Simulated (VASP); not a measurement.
# MgSe (F-43m) in VASP: further runs

One crystal, MgSe, is run at these levels: PBE; tasks: single point.

All numbers are computed with VASP 6.6.1; they aren't measurements. Logs are shortened: lines on timing, memory, paths and dates and some standing lists are left out, and cuts for length are marked.

### 1 The crystal as given

Symmetry: F-43m, No. 216, cubic system. Conventional cell: a = 5.938 Å, b = 5.938 Å, c = 5.938 Å, α = 90.00°, β = 90.00°, γ = 90.00°. Around Se (site symmetry -43m) lie 4 Mg at 2.57 Å. Around Mg (site symmetry -43m) lie 4 Se at 2.57 Å.

The cell comes from a database or a generator and needn't be the stable form of this composition.

### 2 Single point, PBE

Input file INCAR:

```
SYSTEM = MgSe
  PREC = Accurate
  ENCUT = 520
  EDIFF = 1E-6
  ISMEAR = 0
  SIGMA = 0.05
  LREAL = Auto
  LASPH = .True.
  NELM = 100
  ALGO = Normal
  ISIF = 2
  LWAVE = .False.
  LCHARG = .False.
  GGA = PE
  ADDGRID = .False.
```

Input file KPOINTS:

```
Automatic mesh
0
Gamma
  7 7 7
  0 0 0
```

Input file POSCAR:

```
MgSe
1.0
    0.0000000000      2.9689276942      2.9689276942
    2.9689276942      0.0000000000      2.9689276942
    2.9689276942      2.9689276942      0.0000000000
Se Mg
1 1
Direct
    0.7500000000      0.7500000000      0.7500000000
    0.0000000000      0.0000000000      0.0000000000
```

Potentials or basis: VASP PAW PBE potentials, release 64 (Se, Mg).

Run with:

```bash
> cat potpaw_PBE.64/Se/POTCAR potpaw_PBE.64/Mg/POTCAR > POTCAR
> mpirun -np 1 vasp_std > vasp.out
```

OUTCAR:

```text
SYSTEM = MgSe
   PREC = Accurate
   ENCUT = 520
   EDIFF = 1E-6
   ISMEAR = 0
   LREAL = Auto
   LASPH = .True.
   NELM = 100
   ISIF = 2
   GGA = PE

 Found     20 irreducible k-points:

 Following reciprocal coordinates:
            Coordinates               Weight
  0.000000  0.000000  0.000000      1.000000
  0.142857  0.000000  0.000000      8.000000
  0.285714  0.000000  0.000000      8.000000
  0.428571  0.000000  0.000000      8.000000
  0.142857  0.142857  0.000000      6.000000
  0.285714  0.142857  0.000000     24.000000
   k-points           NKPTS =     20   k-points in BZ     NKDIM =     20   number of bands    NBANDS=      8
   number of dos      NEDOS =    301   number of ions     NIONS =      2
   total plane-waves  NPLWV =  32768
   dimension x,y,z NGX =    32 NGY =   32 NGZ =   32
   dimension x,y,z NGXF=    64 NGYF=   64 NGZF=   64
   ions per type =               1   1
   NGX,Y,Z   is equivalent  to a cutoff of  12.67, 12.67, 12.67 a.u.
   NGXF,Y,Z  is equivalent  to a cutoff of  25.34, 25.34, 25.34 a.u.
 SYSTEM =  MgSe
   PREC   = accura    normal or accurate (medium, high low for compatibility)
   ISTART =      0    job   : 0-new  1-cont  2-samecut
   ICHARG =      2    charge: 1-file 2-atom 10-const
   ISPIN  =      1    spin polarized calculation?
   LNONCOLLINEAR =      F non collinear calculations
   LSORBIT =      F    spin-orbit coupling
   LASPH  =      T    aspherical Exc in radial PAW
   ENCUT  =  520.0 eV  38.22 Ry    6.18 a.u.   7.81  7.81  7.81*2*pi/ulx,y,z
   NELM   =    100;   NELMIN=  2; NELMDL= -5     # of ELM steps
   EDIFF  = 0.1E-05   stopping-criterion for ELM
   LREAL  =      T    real-space projection
   EDIFFG = 0.1E-04   stopping-criterion for IOM
   NSW    =      0    number of steps for IOM
   IBRION =     -1    ionic relax: 0-MD 1-quasi-New 2-CG
   NFREE  =      0    steps in history (QN), initial steepest desc. (CG)
   ISIF   =      2    stress and relaxation
   ISYM   =      2    0-nonsym 1-usesym 2-fastsym
   POTIM  = 0.5000    time-step for ionic-motion
   TEBEG  =    0.0;   TEEND  =   0.0 temperature during run
   PSTRESS=    0.0 pullay stress
   NELECT =       8.0000    total number of electrons
   NUPDOWN=      -1.0000    fix difference up-down
   EMIN   =  10.00;   EMAX   =-10.00  energy-range for DOS
   EFERMI =   0.00;   METHOD = LEGACY
   ISMEAR =     0;   SIGMA  =   0.05  broadening in eV -4-tet -1-fermi 0-gaus
   EFERMI_NEDOS =   21; number of points for ismear=-14 and -15
   IALGO  =     38    algorithm
   IMIX   =      4    mixing-type and parameters
     AMIX     =   0.40;   BMIX     =  1.00
     AMIX_MAG =   1.60;   BMIX_MAG =  1.00
  volume/ion in A,a.u.               =      26.17       176.60
  Fermi-wavevector in a.u.,A,eV,Ry     =   0.875310  1.654096 10.424342  0.766168
  Thomas-Fermi vector in A             =   1.994963
   LORBIT       =      0    0 simple, 1 ext, 2 COOP (PROOUT), +10 PAW based schemes
   GGA     = PE    functional components
   LHFCALC =     F    Hartree Fock is set to
   AEXX    =    0.0000 exact exchange contribution
   IVDW    =     0    specifies the selected vdW correction
   LEPSILON=     F    determine dielectric tensor
   LRPA    =     F    only Hartree local field effects (RPA)
 non-spin polarized calculation
 Gauss-broadening in eV      SIGMA  =   0.05
  energy-cutoff  :      520.00
  volume of cell :       52.34
 maximum number of plane-waves:      1420
   NGX = 15   NGY = 15   NGZ = 15

 number of electron       7.9999999 magnetization

 Free energy of the ion-electron system (eV)
  ---------------------------------------------------
  ext. energy  EPLUGINS =         0.00000000
  ---------------------------------------------------
  free energy    TOTEN  =        -7.51432058 eV

  energy without entropy =       -7.51432058  energy(sigma->0) =       -7.51432058

 E-fermi :   0.9693     XC(G=0):  -8.1996

 val. band max:        0.6960118992   @ k =   0.0000   0.0000   0.0000
 cond. band min:       3.3554821323   @ k =   0.0000   0.0000   0.0000
 fundamental gap:      2.6594702331
 Fermi energy:         0.9692599807

 k-point     1 :       0.0000    0.0000    0.0000
  band No.  band energies     occupation
      1     -10.9201      2.00000
      2       0.6960      2.00000
      3       0.6960      2.00000
      4       0.6960      2.00000
      5       3.3555      0.00000
      6       7.8217      0.00000
      7       7.8217      0.00000
      8       7.8217      0.00000

 k-point     2 :       0.1429    0.0000    0.0000
  band No.  band energies     occupation
      1     -10.8252      2.00000
      2      -0.2513      2.00000
      3       0.6187      2.00000
      4       0.6187      2.00000
      5       4.2458      0.00000
      6       7.6391      0.00000
      7       8.0348      0.00000
      8       8.0348      0.00000

 k-point     3 :       0.2857    0.0000    0.0000
  band No.  band energies     occupation
      1     -10.5949      2.00000
      2      -1.5861      2.00000
      3       0.4598      2.00000
      4       0.4598      2.00000
      5       4.9681      0.00000
      6       8.0101      0.00000
      7       8.0101      0.00000
      8       8.0949      0.00000

 k-point     4 :       0.4286    0.0000    0.0000
  band No.  band energies     occupation
      1     -10.3893      2.00000
      2      -2.4109      2.00000
      3       0.3446      2.00000
      4       0.3446      2.00000
      5       4.9536      0.00000
      6       7.6870      0.00000
      7       7.6870      0.00000
      8       8.8225      0.00000

 k-point     5 :       0.1429    0.1429    0.0000
  band No.  band energies     occupation
      1     -10.7936      2.00000
      2      -0.2549      2.00000
      3       0.4418      2.00000
      4       0.4418      2.00000
      5       4.5775      0.00000
      6       7.0990      0.00000
      7       8.3983      0.00000
      8       8.3983      0.00000

 k-point     6 :       0.2857    0.1429    0.0000
  band No.  band energies     occupation
      1     -10.6079      2.00000
      2      -1.2468      2.00000
      3       0.2341      2.00000
      4       0.2363      2.00000
      5       5.3915      0.00000
      6       6.9294      0.00000
      7       7.9708      0.00000
      8       8.7269      0.00000

 [... further k-points ...]

------------------------ aborting loop because EDIFF is reached ----------------------------------------

  FORCE on cell =-STRESS in cart. coord.  units (eV):
  Direction    XX          YY          ZZ          XY          YZ          ZX
  --------------------------------------------------------------------------------------
  -------------------------------------------------------------------------------------
  Total        0.4387225      0.4387225      0.4387225      0.0000000      0.0000000      0.0000000
  in kB       13.4298638     13.4298638     13.4298638      0.0000000      0.0000000      0.0000000
  external PRESSURE =      13.4298638 kB  Pullay stress =       0.0000000 kB

 VOLUME and BASIS-vectors are now :
 -----------------------------------------------------------------------------
  energy-cutoff  :      520.00
  volume of cell :       52.34
      direct lattice vectors                 reciprocal lattice vectors
     0.000000000  2.968927694  2.968927694    -0.168410972  0.168410972  0.168410972
     2.968927694  0.000000000  2.968927694     0.168410972 -0.168410972  0.168410972
     2.968927694  2.968927694  0.000000000     0.168410972  0.168410972 -0.168410972

 POSITION                                       TOTAL-FORCE (eV/Angst)
 -----------------------------------------------------------------------------------
      4.45339      4.45339      4.45339         0.000000      0.000000     -0.000000
      0.00000      0.00000      0.00000        -0.000000     -0.000000      0.000000
 -----------------------------------------------------------------------------------
    total drift:                                0.000000      0.000000      0.000000

  FREE ENERGIE OF THE ION-ELECTRON SYSTEM (eV)
  ---------------------------------------------------
  free  energy   TOTEN  =        -7.5143205819 eV

  energy  without entropy=       -7.5143205819  energy(sigma->0) =       -7.51432058
```

It took 5.4 s on 1 thread of Intel Xeon 6975P-C (Granite Rapids), shared host; peak memory 0.17 GiB.

The run converged, but some of its settings lie outside the range that counts as converged, so its numbers aren't taken as properties of the crystal.

What came out:

- Free energy: -7.5143 eV
- Pressure: 1.3 GPa
- Band gap on the k mesh: 2.66 eV, direct

### 3 Single point, PBE

INCAR is that of step 2.

KPOINTS is that of step 2.

Input file POSCAR:

```
MgSe
1.0
    0.0000000000      2.9689276942      2.9689276942
    2.9689276942      0.0000000000      2.9689276942
    2.9689276942      2.9689276942      0.0000000000
Se Mg
1 1
Direct
    0.7640400000      0.7256430000      0.7581020000
    0.0099630000     -0.0140250000     -0.0074410000
```

Potentials or basis: VASP PAW PBE potentials, release 64 (Se, Mg).

Run with:

```bash
> cat potpaw_PBE.64/Se/POTCAR potpaw_PBE.64/Mg/POTCAR > POTCAR
> mpirun -np 1 vasp_std > vasp.out
```

Wall time 29 s (1 thread of Intel Xeon 6975P-C (Granite Rapids), shared host); peak memory 0.19 GiB.

These settings aren't checked as converged: the numbers below hold their error.

What came out:

```yaml
Free_energy: -7.5044 eV
Pressure: 1.4 GPa
Largest_force: 0.312 eV/Å
Band_gap_on_the_k_mesh: 2.57 eV, direct
```

### 4 Single point, PBE

INCAR, as its differences from that of step 3:

```diff
@@ -3,6 +3,6 @@
   ENCUT = 520
-  EDIFF = 1E-6
+  EDIFF = 1E-4
   ISMEAR = 0
   SIGMA = 0.05
-  LREAL = Auto
+  LREAL = .False.
   LASPH = .True.
```

KPOINTS is that of step 3.

Input file POSCAR:

```
MgSe
1.0
    0.0000000000      2.9689276942      2.9689276942
    2.9689276942      0.0000000000      2.9689276942
    2.9689276942      2.9689276942      0.0000000000
Se Mg
1 1
Direct
    0.7500000000      0.7500000000      0.7500000000
    0.0000000000      0.0000000000      0.0000000000
```

Run with:

```bash
> cat potpaw_PBE.64/Se/POTCAR potpaw_PBE.64/Mg/POTCAR > POTCAR
> mpirun -np 1 vasp_std > vasp.out
```

It took 3.2 s on 1 thread of Intel Xeon 6975P-C (Granite Rapids), shared host; peak memory 0.17 GiB.

These settings aren't checked as converged: the numbers below hold their error.

Results:

```yaml
Free_energy: -7.5136 eV
Pressure: 1.5 GPa
Band_gap_on_the_k_mesh: 2.65 eV, direct
```

### 5 The reference run

An earlier run on the cell as given: functional PBE; potentials or basis VASP PAW PBE potentials, release 64 (Se, Mg); cutoff 520 eV; k mesh 8 × 8 × 8; occupations fermi-dirac, width 0.05 eV; no spin polarisation.

- Pressure: 1.3 GPa
- Band gap on the k mesh: 2.66 eV, direct
